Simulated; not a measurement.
Crystal: Ni3Ge.

```
Ge Ni
1.0
     3.53033    0.00000    0.00000
     0.00000    3.53033    0.00000
     0.00000    0.00000    3.53033
Ge Ni
1 3
Direct
  0.00000 0.00000 0.00000
  0.50000 0.50000 0.00000
  0.00000 0.50000 0.50000
  0.50000 0.00000 0.50000
```

The cell comes from a database or a generator and needn't be the stable form of this composition.

Base run:

- Program: an electronic-structure code
- Functional: PBE
- Potentials or basis: built-in PAW
- Cutoff: 420 eV (not typed: the program's choice for these potentials)
- k mesh: 6 × 6 × 6
- Occupations: fermi-dirac, width 0.05 eV
- Spin: collinear spin, ferromagnetic start
- Starting moments: [0.0, 1.0, 1.0, 1.0] μB
- Fixed moment: 3 μB

Its results: pressure 17.0 GPa; site moments Ge +0.14; Ni +0.91 μB.

Question: After a change of settings the same cell gave: pressure 9.3 GPa; site moments Ge +0.00; Ni +0.28 μB. Which change was it?
A. fixed moment from 3 μB to 2.2 μB; moments at the start from [0.0, 1.0, 1.0, 1.0] to [0.0, 0.73, 0.73, 0.73]
B. fixed moment from 3 μB to 1.5 μB; moments at the start from [0.0, 1.0, 1.0, 1.0] to [0.0, 0.5, 0.5, 0.5]
C. fixed moment from 3 μB to 4.5 μB; moments at the start from [0.0, 1.0, 1.0, 1.0] to [0.0, 1.5, 1.5, 1.5]
D. fixed moment from 3 μB to 0.8 μB; moments at the start from [0.0, 1.0, 1.0, 1.0] to [0.0, 0.27, 0.27, 0.27]

Answer: D.

Caveats: the total moment is fixed, so each spin has its own Fermi level; the thresholds are loose for stress.

Run times: 7 timed runs behind this (PBE single point; inputs of 4 atoms) took 2.8 to 4.8 s of wall time each (median 3.4 s), on 2 threads of Arm Neoverse V1. Launch command: `dft run input.yaml --threads 2 --pin off --max-ram 5632MiB --backend cpu --events-out ev --progress --plain --runs-dir out`. The hosts were shared, so the times are rough. The program was a development build.
